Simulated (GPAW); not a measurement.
# Fe (Im-3m) in GPAW: settings compared, part 2 of 3

GPAW 26.7.0.

### Step 4. Equation of state, PBEsol+D4, collinear spin, ferromagnetic start

Contents of run.py:

```python
from ase.calculators.mixing import SumCalculator
from ase.eos import EquationOfState
from ase.io import Trajectory, read
from ase.units import GPa
from dftd4.ase import DFTD4
from gpaw import GPAW, PW, setup_paths

setup_paths.insert(0, '.')

atoms = read('POSCAR')
atoms.set_initial_magnetic_moments([3.0])

traj = Trajectory('eos.traj', 'w')
volumes, energies = [], []
for x in [0.94, 0.96, 0.98, 1.0, 1.02, 1.04, 1.06]:
    a = atoms.copy()
    a.set_cell(atoms.cell * x**(1 / 3), scale_atoms=True)
    calc = GPAW(mode=PW(600),
                xc='PBEsol',
                kpts={'size': (10, 10, 10), 'gamma': True},
                occupations={'name': 'fermi-dirac', 'width': 0.05},
                nbands=12,
                convergence={'density': 1e-05, 'energy': 1e-05},
                maxiter=150,
                txt=f'eos-{x:.2f}.txt')
    a.calc = SumCalculator([calc, DFTD4(method='pbesol')])
    energies.append(a.get_potential_energy())
    volumes.append(a.get_volume())
    p = -a.get_stress()[:3].mean() / GPa
    calc.write(f'eos-{x:.2f}.gpw')
    traj.write(a)
    print(f'{x:.2f} {volumes[-1]:10.4f} A^3 {energies[-1]:14.6f} eV {p:9.3f} GPa', flush=True)

v0, e0, B = EquationOfState(volumes, energies, eos='birchmurnaghan').fit()
print(f'V0 = {v0:.4f} A^3, E0 = {e0:.6f} eV, B0 = {B / GPa:.2f} GPa')
```

Contents of POSCAR:

```
Fe
1.0
   -1.4430000000      1.4430000000      1.4430000000
    1.4430000000     -1.4430000000      1.4430000000
    1.4430000000      1.4430000000     -1.4430000000
Fe
1
Direct
    0.0000000000      0.0000000000      0.0000000000
```

Potentials or basis: PAW data sets generated in the run's folder for this functional, pw.

Command:

```console
$ gpaw-setup -f PBEsol Fe
$ OMP_NUM_THREADS=1 python run.py
```

Output:

```text
__  _  _
 | _ |_)|_||  |
 |__||  | ||/\| - 26.7.0

Input parameters:
  mode=PW(ecut=600.0),
  convergence={'density': 1e-05, 'energy': 1e-05},
  kpts=MonkhorstPack(size=(10, 10, 10), gamma=True),
  maxiter=150,
  nbands=12,
  occupations=Occupations(name='fermi-dirac', width=0.05),
  xc=XC(name='PBEsol')

Diagonalizing LCAO Hamiltonian
Converting LCAO to pw mode

       Fe

Atoms  # Å, Bohr magnetons
|   | symbol |        x |        y |        z |    initial magnetic moments |
|---|--------|----------|----------|----------|-----------------------------|
| 0 |     Fe | 0.000000 | 0.000000 | 0.000000 | ( 0.0000,  0.0000,  3.0000) |

Unit cell  # Å
| periodic |         x |         y |         z |  lengths |     angles |
|----------|-----------|-----------|-----------|----------|------------|
|      yes | -1.423498 |  1.423498 |  1.423498 | 2.465570 | 109.471221 |
|      yes |  1.423498 | -1.423498 |  1.423498 | 2.465570 | 109.471221 |
|      yes |  1.423498 |  1.423498 | -1.423498 | 2.465570 | 109.471221 |

Number of symmetries: 48
Symmetry operations  # r_c * U_cc + t_c -> r_c
|    | kind |            matrix            |
|----|------|------------------------------|
|  0 |  σ   |  1, 1, 1,  0, 0,-1,  0,-1, 0 |
|  1 |  C4  |  1, 1, 1,  0, 0,-1, -1, 0, 0 |
|  2 |  C2  |  1, 1, 1,  0,-1, 0,  0, 0,-1 |
|  3 |  S6  |  1, 1, 1,  0,-1, 0, -1, 0, 0 |
|  4 |  S6  |  1, 1, 1, -1, 0, 0,  0, 0,-1 |
|  5 |  C4  |  1, 1, 1, -1, 0, 0,  0,-1, 0 |
|  6 |  E   |  1, 0, 0,  0, 1, 0,  0, 0, 1 |
|  7 |  σ   |  1, 0, 0,  0, 1, 0, -1,-1,-1 |
|  8 |  σ   |  1, 0, 0,  0, 0, 1,  0, 1, 0 |
|  9 |  C3  |  1, 0, 0,  0, 0, 1, -1,-1,-1 |
| 10 |  C3  |  1, 0, 0, -1,-1,-1,  0, 1, 0 |
| 11 |  σ   |  1, 0, 0, -1,-1,-1,  0, 0, 1 |
| 12 |  σ   |  0, 1, 0,  1, 0, 0,  0, 0, 1 |
| 13 |  C2  |  0, 1, 0,  1, 0, 0, -1,-1,-1 |
| 14 |  C3  |  0, 1, 0,  0, 0, 1,  1, 0, 0 |
| 15 |  S4  |  0, 1, 0,  0, 0, 1, -1,-1,-1 |
| 16 |  S4  |  0, 1, 0, -1,-1,-1,  1, 0, 0 |
| 17 |  C3  |  0, 1, 0, -1,-1,-1,  0, 0, 1 |
| 18 |  C3  |  0, 0, 1,  1, 0, 0,  0, 1, 0 |
| 19 |  S4  |  0, 0, 1,  1, 0, 0, -1,-1,-1 |
| 20 |  σ   |  0, 0, 1,  0, 1, 0,  1, 0, 0 |
| 21 |  C3  |  0, 0, 1,  0, 1, 0, -1,-1,-1 |
| 22 |  C2  |  0, 0, 1, -1,-1,-1,  1, 0, 0 |
| 23 |  S4  |  0, 0, 1, -1,-1,-1,  0, 1, 0 |
| 24 |  C4  |  0, 0,-1,  1, 1, 1,  0,-1, 0 |
| 25 |  σ   |  0, 0,-1,  1, 1, 1, -1, 0, 0 |
| 26 |  S6  |  0, 0,-1,  0,-1, 0,  1, 1, 1 |
| 27 |  C2  |  0, 0,-1,  0,-1, 0, -1, 0, 0 |
| 28 |  C4  |  0, 0,-1, -1, 0, 0,  1, 1, 1 |
| 29 |  S6  |  0, 0,-1, -1, 0, 0,  0,-1, 0 |
| 30 |  S6  |  0,-1, 0,  1, 1, 1,  0, 0,-1 |
| 31 |  C4  |  0,-1, 0,  1, 1, 1, -1, 0, 0 |
| 32 |  C4  |  0,-1, 0,  0, 0,-1,  1, 1, 1 |
| 33 |  S6  |  0,-1, 0,  0, 0,-1, -1, 0, 0 |
| 34 |  σ   |  0,-1, 0, -1, 0, 0,  1, 1, 1 |
| 35 |  C2  |  0,-1, 0, -1, 0, 0,  0, 0,-1 |
| 36 |  C2  | -1, 0, 0,  1, 1, 1,  0, 0,-1 |
| 37 |  S6  | -1, 0, 0,  1, 1, 1,  0,-1, 0 |
| 38 |  S6  | -1, 0, 0,  0, 0,-1,  1, 1, 1 |
| 39 |  C2  | -1, 0, 0,  0, 0,-1,  0,-1, 0 |
| 40 |  C2  | -1, 0, 0,  0,-1, 0,  1, 1, 1 |
| 41 |  i   | -1, 0, 0,  0,-1, 0,  0, 0,-1 |
| 42 |  S4  | -1,-1,-1,  1, 0, 0,  0, 1, 0 |
| 43 |  C3  | -1,-1,-1,  1, 0, 0,  0, 0, 1 |
| 44 |  C3  | -1,-1,-1,  0, 1, 0,  1, 0, 0 |
| 45 |  σ   | -1,-1,-1,  0, 1, 0,  0, 0, 1 |
| 46 |  S4  | -1,-1,-1,  0, 0, 1,  1, 0, 0 |
| 47 |  C2  | -1,-1,-1,  0, 0, 1,  0, 1, 0 |

BZ-sampling:
  Number of BZ points: 1000
  Number of IBZ points: 47

  Monkhorst-Pack size: [10, 10, 10]
  Monkhorst-Pack shift: [0.05, 0.05, 0.05]

K-points  # in reciprocal-cell coordinates
|     |                                coordinates |     weight |
|-----|--------------------------------------------|------------|
|   0 | (  0.00000000,   0.00000000,   0.00000000) | 0.00100000 |
|   1 | (  0.10000000,   0.00000000,   0.00000000) | 0.01200000 |
|   2 | (  0.10000000,   0.10000000,  -0.10000000) | 0.00600000 |
|   3 | (  0.20000000,   0.00000000,  -0.10000000) | 0.02400000 |
|   4 | (  0.20000000,   0.00000000,   0.00000000) | 0.01200000 |
|   5 | (  0.20000000,   0.10000000,  -0.10000000) | 0.02400000 |
|   6 | (  0.20000000,   0.20000000,  -0.20000000) | 0.00600000 |
|   7 | (  0.30000000,  -0.10000000,  -0.10000000) | 0.00800000 |
|   8 | (  0.30000000,   0.00000000,  -0.10000000) | 0.04800000 |
|   9 | (  0.30000000,   0.00000000,   0.00000000) | 0.01200000 |
| ... |                                            |            |
|  46 | (  0.50000000,   0.50000000,   0.50000000) | 0.00100000 |

Plane wave coefficients: 397
Cutoff: 600.0 eV

Spin-components: 2 (collinear spins)
Bands:           12
Projectors:      6
Spin-degeneracy: 1
Datatype:        complex128

Parallelization:
  kpt:    1
  domain: 1
  band:   1

Density:
  Valence electrons: 8.0
  Components: 2
  Grid points: [14 14 14]
  Charge: 0.0  # |e|

Potential:
  Grid points: [14 14 14]

species:
  Fe:
    name:    Iron
    Z:       26.0
    valence: 8
    core:    18
    charge:  0.0  # [|e|]
    compensation charges:
      type: gauss
      rc: 0.33  # [Å]
      lmax: 2
    cutoffs:
      filter: 2.06  # [Å]
      core: 2.67  # [Å]
    projectors
    | kind |    occ | energy [eV] | rcut [Å] |
    |------|--------|-------------|----------|
    |   4s |  2.000 |      -5.310 |    1.164 |
    |   4p |  0.000 |      -1.300 |    1.058 |
    |   3d |  6.000 |      -7.529 |    1.058 |
    |    s |        |      21.902 |    1.164 |
    |    p |        |      25.911 |    1.058 |
    |    d |        |      19.682 |    1.058 |

    Using partial waves for Fe as LCAO basis

Reference energy: -34587.149600  # eV

eigensolver:
  PPCG
  Converge bands: occupied
  niter=2

density mixing:
  MSR1-Mixer
  Pratt-step length: 0.05
  Maximum mixing coefficient: 0.75
  Old densities: 10
  SVD Regularization: 0.005
  Good broyden scale: 1.0
  Trust region scale: 1.0
  Backstep threshold: 4.0
  History deletion threshold: 6.0
  Fourier metric: weight=20.0, sigma=0.015

occupation numbers:
  Fermi-Dirac:
    width: 0.0500  # eV

poisson solver:
  ecut: 4800.0  # eV

xc functional:
  name: PBEsol with 2 nearest neighbor stencil

convergence criteria:
- Maximum integral of absolute [dens]ity change: 1e-05 electrons / valence electron
- Maximum [total energy] change in last 3 cyles: 1e-05 eV / valence electron
- Maximum integral of absolute [eigenst]ate change: 4e-08 eV^2 / valence electron
maximum number of iterations: 150

SCF iterations
|iter     | |      energy | eigst |  dens |  magmom |
|---------|-|-------------|-------|-------|---------|
|iter:   1| |   -9.531024 | +0.13 |       |  +3.0050|
|iter:   2| |   -9.526591 | -2.12 | -0.90 |  +2.9733|
|iter:   3| |   -9.602132 | -2.19 | -0.94 |  +2.6591|
|iter:   4| |   -9.640360 | -3.09 | -1.27 |  +2.4956|
|iter:   5| |   -9.668989 | -2.78 | -1.40 |  +2.2094|
|iter:   6| |   -9.671389 | -4.11 | -2.01 |  +2.1675|
|iter:   7| |   -9.671698 | -4.53 | -2.21 |  +2.1332|
|iter:   8| |   -9.671695 | -6.67 | -3.26 |  +2.1342|
|iter:   9| |   -9.671695c| -7.21 | -3.63 |  +2.1348|
|iter:  10| |   -9.671695c| -7.90c| -4.52 |  +2.1347|
|iter:  11| |   -9.671695c| -7.72c| -4.68 |  +2.1347|
|iter:  12| |   -9.671695c| -9.00c| -5.71c|  +2.1347|

Converged in 12 steps
Energy contributions relative to reference atoms: (reference = -34587.149600)

Energy contributions:
  Kinetic:           4.793431
  Coulomb:          -4.012346
  Zero:              0.064640
  External:          0.000000
  Xc:              -10.513887
  Entropy:          -0.007066
  Spinorbit:         0.000000
  ----------------------------
  Free energy:      -9.675228
  Extrapolated:     -9.671695

dipole moment: (-3.498720, -3.498720, -3.498720)  # |e|*Ang

Total magnetic moment: (0.000000, 0.000000, 2.134715)

Local magnetic moments
|        x |        y |        z |
|----------|----------|----------|
| 0.000000 | 0.000000 | 2.169911 |  # Fe   0

Fermi level: 9.762
Eigenvalues  # (at kpt = [0.000, 0.000, 0.000])
| band index |      eig [eV] | occ [0-1] |      eig [eV] | occ [0-1] |
|------------|---------------|-----------|---------------|-----------|
|          0 |         1.226 |     1.000 |         1.440 |     1.000 |
|          1 |         7.476 |     1.000 |         9.360 |     1.000 |
|          2 |         7.476 |     1.000 |         9.360 |     1.000 |
|          3 |         7.476 |     1.000 |         9.360 |     1.000 |
|          4 |         8.700 |     1.000 |        11.315 |     0.000 |
|          5 |         8.700 |     1.000 |        11.315 |     0.000 |
|          6 |        34.518 |     0.000 |        34.339 |     0.000 |
|          7 |        34.518 |     0.000 |        34.339 |     0.000 |
|          8 |        34.518 |     0.000 |        34.339 |     0.000 |
|          9 |        35.092 |     0.000 |        36.812 |     0.000 |
|         10 |        35.092 |     0.000 |        36.812 |     0.000 |
|         11 |        35.092 |     0.000 |        36.815 |     0.000 |

No gap
No difference between direct/indirect transitions

Stress tensor  # eV/Ang^3
|        x |         y |         z |
|----------|-----------|-----------|
| 0.068785 |  0.000000 |  0.000000 |
| 0.000000 |  0.068785 | -0.000000 |
| 0.000000 | -0.000000 |  0.068785 |

# Writing to eos-0.96.gpw (mode='')
```

Results:

| Property | Result |
| --- | --- |
| Equilibrium volume | 10.96 Å³/atom (rough: see the caveat) |
| Bulk modulus | 325 GPa (rough) |

Energy against volume, from the lowest point:
| volume (Å³/atom) | energy (meV/atom) |
| --- | --- |
| 11.298 | 0.00 |
| 11.538 | 16.97 |
| 11.778 | 39.88 |
| 12.019 | 67.75 |
| 12.259 | 99.54 |
| 12.499 | 133.98 |
| 12.740 | 170.06 |

Caveat: the fit is doubtful: noisy points or a state that changes with volume; the minimum lies near or beyond the end of the volumes run.

(Continued in part 3 of 3.)
